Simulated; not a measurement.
# MgPd: one input, then a changed one

The cell is the one relaxed in the Materials Project (mp-506), not relaxed further here; entries there can be hypothetical. The listed cell was then made from it by scaling, straining or moving an atom.

First run: DFT, PBEsol, all-electron LAPW, scalar-relativistic.

Command: `dft run input.yaml --threads 1 --pin off --max-ram 2048MiB --backend cpu --events-out ev --progress --plain --runs-dir out` The run took 13 s on 1 thread of Intel(R) Xeon(R) 6975P-C (Granite Rapids), with other jobs on the host.

```yaml
crystal:
  lattice:
    - [3.1762811213, 0.0, 0.0]
    - [0.0, 3.1762811213, 0.0]
    - [0.0, 0.0, 3.1762811213]
  atoms:
    - { symbol: Mg, position: [0.0, 0.0, 0.0] }
    - { symbol: Pd, position: [0.5, 0.5, 0.5] }
kpoints:
  mp_grid: { grid: [13, 13, 13] }
scf:
  occupations: { method: fermi_dirac, width: 0.08 }
hamiltonian:
  xc: pbesol
  pseudopotentials: { kind: all_electron, lapw: { basis_error: 0.00025 } }
output:
  forces: true
  stress: true
  eigenvalues: true
```

Result: converged; pressure -3.01 GPa; no gap on the k mesh; 10 SCF iterations.

Spin polarisation is left out, and whether a magnetic state lies lower isn't shown here.

The input is then changed:

```diff
@@ -8,7 +8,8 @@
     - { symbol: Pd, position: [0.5, 0.5, 0.5] }
 kpoints:
-  mp_grid: { grid: [13, 13, 13] }
+  mp_grid: { grid: [10, 10, 10], shift: [0.5, 0.5, 0.5] }
 scf:
   occupations: { method: fermi_dirac, width: 0.08 }
+  lower_state_search: standard
 hamiltonian:
   xc: pbesol
```

Problem. What does the second run give?

Solution. It converged; energy at zero smearing +2.4 meV/atom from the first run; pressure -3.04 GPa; no gap on the k mesh; 10 SCF iterations.
